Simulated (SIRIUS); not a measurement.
# CrB2 (P6/mmm) in SIRIUS: notebook

The runs below take CrB2 through single point, with PBE, PBEsol.

All numbers are computed with SIRIUS 7.12.0; they aren't measurements. Logs are shortened: lines on timing, memory, paths and dates and some standing lists are left out, and cuts for length are marked. The log counts tension as positive stress, the text compression.

### 1 The structure

Symmetry: P6/mmm, No. 191, hexagonal system. Conventional cell: a = 2.970 Å, b = 2.970 Å, c = 3.070 Å, α = 90.00°, β = 90.00°, γ = 120.00°. Cr (site symmetry 6/mmm) is surrounded by 12 B at 2.30 Å. B (site symmetry -6m2) has 3 B at 1.71 Å as nearest neighbours.

### 2 Single point, PBE, collinear spin, ferromagnetic start (cell squeezed)

File sirius.json:

```json
{
  "control": {
    "processing_unit": "cpu",
    "std_evp_solver_name": "lapack",
    "gen_evp_solver_name": "lapack",
    "verbosity": 2,
    "print_forces": true,
    "ortho_rf": true,
    "use_second_variation": true,
    "rmt_max": 3.0,
    "num_bands_to_print": 24,
    "save_wf": true
  },
  "parameters": {
    "electronic_structure_method": "full_potential_lapwlo",
    "xc_functionals": ["XC_GGA_X_PBE", "XC_GGA_C_PBE"],
    "core_relativity": "dirac",
    "valence_relativity": "iora",
    "num_fv_states": 24,
    "smearing": "gaussian",
    "smearing_width": 0.0018374661,
    "pw_cutoff": 22,
    "gk_cutoff": 4.28,
    "lmax_apw": 10,
    "lmax_rho": 8,
    "lmax_pot": 8,
    "num_mag_dims": 1,
    "auto_rmt": 0,
    "ngridk": [10, 10, 9],
    "shiftk": [0, 0, 0],
    "num_dft_iter": 80,
    "energy_tol": 0.0001,
    "density_tol": 1e-05,
    "use_symmetry": true
  },
  "settings": {"tol_ne": 1e-10},
  "iterative_solver": {"type": "exact"},
  "mixer": {"type": "anderson", "beta": 0.4, "max_history": 8},
  "unit_cell": {
    "lattice_vectors": [[5.3783559391, 0.0, 0.0], [-2.6891779695, 4.6577928738, 0.0], [0.0, 0.0, 5.5594453646]],
    "atom_types": ["B", "Cr"],
    "atom_files": {"B": "B.json", "Cr": "Cr.json"},
    "atoms": {
      "B": [[0.6666666667, 0.3333333333, 0.5, 0.0, 0.0, 0.0], [0.3333333333, 0.6666666667, 0.5, 0.0, 0.0, 0.0]],
      "Cr": [[0.0, 0.0, 0.0, 0.0, 0.0, 3.0]]
    }
  }
}
```

File B.json:

```json
{
  "name": "boron",
  "symbol": "B",
  "number": 5,
  "mass": 10.811,
  "rmin": 1e-06,
  "rmt": 1.52,
  "nrmt": 800,
  "rinf": 17.81,
  "core": "",
  "valence": [
    {"basis": [{"enu": 0.31, "dme": 0, "n": 0, "auto": 0}, {"enu": 0.31, "dme": 1, "n": 0, "auto": 0}]},
    {"l": 0, "n": 1, "basis": [{"enu": 0.3559, "dme": 0, "n": 0, "auto": 0}]},
    {"l": 1, "n": 2, "basis": [{"enu": 0.41, "dme": 0, "n": 0, "auto": 0}]},
    {"l": 2, "n": 3, "basis": [{"enu": 0.41, "dme": 0, "n": 0, "auto": 0}]},
    {"l": 3, "n": 4, "basis": [{"enu": 0.41, "dme": 0, "n": 0, "auto": 0}]}
  ],
  "lo": [
    {
      "l": 0,
      "basis": [{"enu": 0.3559, "dme": 0, "n": 0, "auto": 0}, {"enu": 0.3559, "dme": 1, "n": 0, "auto": 0}]
    },
    {
      "l": 0,
      "basis": [{"enu": 0.3559, "dme": 1, "n": 0, "auto": 0}, {"enu": 0.3559, "dme": 2, "n": 0, "auto": 0}]
    },
    {
      "l": 0,
      "basis": [{"enu": -6.0164, "dme": 0, "n": 1, "auto": 1}, {"enu": -6.0164, "dme": 1, "n": 1, "auto": 1}]
    },
    {
      "l": 0,
      "basis": [{"enu": 0.3559, "dme": 0, "n": 0, "auto": 0}, {"enu": 5.5498, "dme": 0, "n": 0, "auto": 0}]
    },
    {"l": 1, "basis": [{"enu": 0.41, "dme": 0, "n": 0, "auto": 0}, {"enu": 0.41, "dme": 1, "n": 0, "auto": 0}]},
    {"l": 1, "basis": [{"enu": 0.41, "dme": 1, "n": 0, "auto": 0}, {"enu": 0.41, "dme": 2, "n": 0, "auto": 0}]},
    {"l": 1, "basis": [{"enu": 0.41, "dme": 0, "n": 0, "auto": 0}, {"enu": 6.383, "dme": 0, "n": 0, "auto": 0}]},
    {"l": 2, "basis": [{"enu": 0.41, "dme": 0, "n": 0, "auto": 0}, {"enu": 0.41, "dme": 1, "n": 0, "auto": 0}]},
    {"l": 2, "basis": [{"enu": 0.41, "dme": 1, "n": 0, "auto": 0}, {"enu": 0.41, "dme": 2, "n": 0, "auto": 0}]},
    {"l": 2, "basis": [{"enu": 0.41, "dme": 0, "n": 0, "auto": 0}, {"enu": 7.1621, "dme": 0, "n": 0, "auto": 0}]},
    {"l": 3, "basis": [{"enu": 0.41, "dme": 0, "n": 0, "auto": 0}, {"enu": 0.41, "dme": 1, "n": 0, "auto": 0}]}
  ],
  "free_atom": [... radial grid and density of the free atom, the start of the SCF ...]
}
```

File Cr.json:

```json
{
  "name": "chromium",
  "symbol": "Cr",
  "number": 24,
  "mass": 51.9961,
  "rmin": 1e-06,
  "rmt": 2.09,
  "nrmt": 800,
  "rinf": 17.91,
  "core": "1s2s2p",
  "valence": [
    {"basis": [{"enu": 0.31, "dme": 0, "n": 0, "auto": 0}, {"enu": 0.31, "dme": 1, "n": 0, "auto": 0}]},
    {"l": 0, "n": 1, "basis": [{"enu": 0.41, "dme": 0, "n": 0, "auto": 0}]},
    {"l": 1, "n": 2, "basis": [{"enu": 0.41, "dme": 0, "n": 0, "auto": 0}]},
    {"l": 2, "n": 3, "basis": [{"enu": 0.41, "dme": 0, "n": 0, "auto": 0}]},
    {"l": 3, "n": 4, "basis": [{"enu": 0.41, "dme": 0, "n": 0, "auto": 0}]}
  ],
  "lo": [
    {"l": 0, "basis": [{"enu": 0.41, "dme": 0, "n": 0, "auto": 0}, {"enu": 0.41, "dme": 1, "n": 0, "auto": 0}]},
    {
      "l": 0,
      "basis": [{"enu": -2.1726, "dme": 0, "n": 3, "auto": 1}, {"enu": -2.1726, "dme": 1, "n": 3, "auto": 1}]
    },
    {
      "l": 0,
      "basis": [{"enu": -2.1726, "dme": 1, "n": 3, "auto": 1}, {"enu": 0.41, "dme": 0, "n": 0, "auto": 0}]
    },
    {"l": 0, "basis": [{"enu": 0.41, "dme": 0, "n": 0, "auto": 0}, {"enu": 4.0729, "dme": 0, "n": 0, "auto": 0}]},
    {"l": 1, "basis": [{"enu": 0.41, "dme": 0, "n": 0, "auto": 0}, {"enu": 0.41, "dme": 1, "n": 0, "auto": 0}]},
    {
      "l": 1,
      "basis": [{"enu": -1.1396, "dme": 0, "n": 3, "auto": 1}, {"enu": -1.1396, "dme": 1, "n": 3, "auto": 1}]
    },
    {
      "l": 1,
      "basis": [{"enu": -1.1396, "dme": 1, "n": 3, "auto": 1}, {"enu": 0.41, "dme": 0, "n": 0, "auto": 0}]
    },
    {"l": 1, "basis": [{"enu": 0.41, "dme": 0, "n": 0, "auto": 0}, {"enu": 4.6224, "dme": 0, "n": 0, "auto": 0}]},
    {"l": 2, "basis": [{"enu": 0.41, "dme": 0, "n": 0, "auto": 0}, {"enu": 0.41, "dme": 1, "n": 0, "auto": 0}]},
    {"l": 2, "basis": [{"enu": 0.41, "dme": 1, "n": 0, "auto": 0}, {"enu": 0.41, "dme": 2, "n": 0, "auto": 0}]},
    {"l": 2, "basis": [{"enu": 0.41, "dme": 0, "n": 0, "auto": 0}, {"enu": 3.9813, "dme": 0, "n": 0, "auto": 0}]},
    {"l": 3, "basis": [{"enu": 0.41, "dme": 0, "n": 0, "auto": 0}, {"enu": 0.41, "dme": 1, "n": 0, "auto": 0}]},
    {"l": 3, "basis": [{"enu": 0.41, "dme": 0, "n": 0, "auto": 0}, {"enu": 4.3934, "dme": 0, "n": 0, "auto": 0}]}
  ],
  "free_atom": [... radial grid and density of the free atom, the start of the SCF ...]
}
```

File sirius_start.json:

```json
{
  "control": {
    "processing_unit": "cpu",
    "std_evp_solver_name": "lapack",
    "gen_evp_solver_name": "lapack",
    "verbosity": 1,
    "print_forces": false,
    "ortho_rf": true,
    "use_second_variation": true,
    "rmt_max": 3.0,
    "num_bands_to_print": 24,
    "save_wf": false
  },
  "parameters": {
    "electronic_structure_method": "full_potential_lapwlo",
    "xc_functionals": ["XC_LDA_X", "XC_LDA_C_PW"],
    "core_relativity": "dirac",
    "valence_relativity": "iora",
    "num_fv_states": 24,
    "smearing": "fermi_dirac",
    "smearing_width": 0.0055123983,
    "pw_cutoff": 22,
    "gk_cutoff": 3.42,
    "lmax_apw": 10,
    "lmax_rho": 8,
    "lmax_pot": 8,
    "num_mag_dims": 1,
    "auto_rmt": 0,
    "ngridk": [4, 4, 4],
    "shiftk": [0, 0, 0],
    "num_dft_iter": 30,
    "energy_tol": 0.01,
    "density_tol": 0.05,
    "use_symmetry": true
  },
  "settings": {"tol_ne": 1e-10},
  "iterative_solver": {"type": "exact"},
  "mixer": {"type": "anderson", "beta": 0.4, "max_history": 8},
  "unit_cell": {
    "lattice_vectors": [[5.3783559391, 0.0, 0.0], [-2.6891779695, 4.6577928738, 0.0], [0.0, 0.0, 5.5594453646]],
    "atom_types": ["B", "Cr"],
    "atom_files": {"B": "B.json", "Cr": "Cr.json"},
    "atoms": {
      "B": [[0.6666666667, 0.3333333333, 0.5, 0.0, 0.0, 0.0], [0.3333333333, 0.6666666667, 0.5, 0.0, 0.0, 0.0]],
      "Cr": [[0.0, 0.0, 0.0, 0.0, 0.0, 3.0]]
    }
  }
}
```

Potentials or basis: all-electron FP-LAPW, apw+lo standard.

Launch:

```
OMP_NUM_THREADS=1 sirius.scf --input=sirius_start.json --output=start.json
OMP_NUM_THREADS=1 sirius.scf --input=sirius.json --output=output.json --task=1
```

The program printed:

```text
[info] SIRIUS version : 7.12.0
[info] number of MPI ranks           : 1
[info] MPI grid                      : 1 1
[info] maximum number of OMP threads : 1
[fft] FFT context for density and potential
[fft] =====================================
[fft]   plane wave cutoff                     : 22
[fft]   grid size                             : 40 40 45   total : 72000
[fft]   grid limits                           : -19 20   -19 20   -22 22
[fft]   number of G-vectors within the cutoff : 25041
[fft]   number of G-shells                    : 1296
[fft] FFT context for coarse grid
[fft] =====================================
[fft]   plane wave cutoff                     : 8.56
[fft]   grid size                             : 18 18 18   total : 5832
[fft]   grid limits                           : -8 9   -8 9   -8 9
[fft]   number of G-vectors within the cutoff : 1509
[fft]   number of G-shells                    : 105
[unit cell] lattice vectors
[unit cell]   a1 :       5.3783559391      0.0000000000      0.0000000000
[unit cell]   a2 :      -2.6891779695      4.6577928738      0.0000000000
[unit cell]   a3 :       0.0000000000      0.0000000000      5.5594453646
[unit cell] reciprocal lattice vectors
[unit cell]   b1 :       1.1682353080      0.6744809696     -0.0000000000
[unit cell]   b2 :       0.0000000000      1.3489619391      0.0000000000
[unit cell]   b3 :       0.0000000000     -0.0000000000      1.1301820407
[unit cell] unit cell volume :       139.27115557 [a.u.^3]
[unit cell] 1/sqrt(omega)    :         0.08473628
[unit cell] MT volume        :        67.66129779 (48.58%)
[unit cell] IT volume        :        71.60985778 (51.42%)
[unit cell] number of atom types : 2
[unit cell] type id : 0 symbol :  B mt_radius :   1.520000 num_atoms : 2
[unit cell] type id : 1 symbol : Cr mt_radius :   2.090000 num_atoms : 1
[unit cell] total number of atoms : 3
[unit cell] number of symmetry classes : 2
[unit cell] atom id  type id  class id             position                      vector_field
[unit cell] ------------------------------------------------------------------------------------------
[unit cell]      0        0        0      0.66667   0.33333   0.50000      0.00000   0.00000   0.00000
[unit cell]      1        0        0      0.33333   0.66667   0.50000      0.00000   0.00000   0.00000
[unit cell]      2        1        1      0.00000   0.00000   0.00000      0.00000   0.00000   3.00000
[unit cell] atom id         position (Cartesian, a.u.)
[unit cell] ---------------------------------------------
[unit cell]      0       2.689178    1.552598    2.779723
[... 404 lines left out ...]
[generate_core_charge_density] atom class : 0
[generate_core_charge_density] atom class : 1
[generate_core_charge_density]   n,l,k : 1 0 1  energy :        -215.50172014
[generate_core_charge_density]   n,l,k : 2 0 1  energy :         -23.94281415
[generate_core_charge_density]   n,l,k : 2 1 1  energy :         -20.24142124
[generate_core_charge_density]   n,l,k : 2 1 2  energy :         -19.92369958
[find] total moment          : [  0.00000,   0.00000,   0.17972], magnitude : 0.179721
[... 67 lines left out ...]
[find] valence_eval_sum               :     -30.60361100
[find] core_eval_sum                  :    -599.08606175
[find] kinetic energy                 :    1112.91512043
[find] enuc                           :   -1322.08285022
[find] <rho|V^{XC}>                   :     -74.05443142
[find] <rho|E^{XC}>                   :     -57.18139579
[find] <mag|B^{XC}>                   :      -0.00991554
[find] <rho|V^{H}>                    :   -1668.54044625
[find] smearing (-TS)                 :      -0.00009858
[find] SCF correction                 :      -0.00000363
[find] Total energy                   :   -1100.61935233 (Ha),   -2201.23870465 (Ry)
[find] Free energy (E-TS)             :   -1100.61945090 (Ha),   -2201.23890181 (Ry)
[find] band gap (eV)                  :       0.00000000
[find] Efermi                         :       0.51948546
[find] iteration : 19, RMS (target) : 3.0307e-06 (1.0000e-05) , energy difference (target) : 2.3566e-08 (1.0000e-04)
[find] converged after 20 SCF iterations!
[find] Charges and magnetic moments
[find] --------------------------------------------------------------------------------
[find] atom      charge    core leakage                 moment                |moment|
[find] --------------------------------------------------------------------------------
[find]    0    3.576824    0.000000e+00  [  0.00000,   0.00000,   0.00324]    0.003237
[find]    1    3.576824    0.000000e+00  [  0.00000,   0.00000,   0.00324]    0.003237
[find]    2   22.308485    1.026948e-09  [  0.00000,   0.00000,   0.51777]    0.517769
[find] total core leakage    : 1.02694847e-09
[find] interstitial charge   : 4.537867
[find] interstitial moment   : [  0.00000,   0.00000,   0.03878], magnitude : 0.038779
[find] total charge          : 33.999999
[find] total moment          : [  0.00000,   0.00000,   0.56302], magnitude : 0.563021
[find] Energy
[find] --------------------------------------------------------------------------------
[find] valence_eval_sum               :     -30.60361100
[find] core_eval_sum                  :    -599.08606175
[find] kinetic energy                 :    1112.91512043
[find] enuc                           :   -1322.08285022
[find] <rho|V^{XC}>                   :     -74.05443142
[find] <rho|E^{XC}>                   :     -57.18139579
[find] <mag|B^{XC}>                   :      -0.00991554
[find] <rho|V^{H}>                    :   -1668.54044625
[find] smearing (-TS)                 :      -0.00009858
[find] SCF correction                 :      -0.00000363
[find] Total energy                   :   -1100.61935233 (Ha),   -2201.23870465 (Ry)
[find] Free energy (E-TS)             :   -1100.61945090 (Ha),   -2201.23890181 (Ry)
[find] band gap (eV)                  :       0.00000000
[find] Efermi                         :       0.51948546
[ground_state]
[ground_state] ==== total Forces in Ha/bohr =====
[ground_state] atom:    0, force:       0.0000000     -0.0000000     -0.0000000
[ground_state] atom:    1, force:      -0.0000000     -0.0000000     -0.0000000
[ground_state] atom:    2, force:       0.0000000      0.0000000      0.0000000
[ground_state] ==== contribution from density =====
[ground_state] atom:    0, force:       0.0000000     -0.0000000      0.0000000
[ground_state] atom:    1, force:       0.0000000      0.0000000     -0.0000000
[ground_state] atom:    2, force:       0.0000000      0.0000000      0.0000000
[ground_state] ==== contribution from Hartree potential =====
[ground_state] atom:    0, force:       0.0000000     -0.0000000     -0.0000000
[ground_state] atom:    1, force:      -0.0000000      0.0000000      0.0000000
[ground_state] atom:    2, force:       0.0000000      0.0000000      0.0000000
[ground_state] ==== contribution from IBS =====
[ground_state] atom:    0, force:       0.0000000     -0.0000000      0.0000000
[ground_state] atom:    1, force:       0.0000000     -0.0000000      0.0000000
[ground_state] atom:    2, force:       0.0000000      0.0000000      0.0000000
```

It took 3.7 min on 1 thread of Arm Neoverse V1, shared host; peak memory 0.77 GiB.

The run converged, but some of its settings lie outside the range that counts as converged (typed here: etol = 0.0001; geometry = volume scaled by 0.88), so its numbers aren't taken as properties of the crystal.

Results:

| Item | Value |
| --- | --- |
| Free energy | -29949.3810 eV |
| Band gap on the k mesh | none (metal or under the smearing width) |
| Net moment | 0.56 μB per cell |
| Site moments | Cr +0.52; B +0.00 μB |
| All electrons inside the program's atomic spheres | Cr 22.31; B 3.58 (radii B 1.52, Cr 2.09 bohr) |

Caveat: a cell with one magnetic atom can't hold antiferromagnetic order, which such compounds often take.

[end of part 1 of 2]
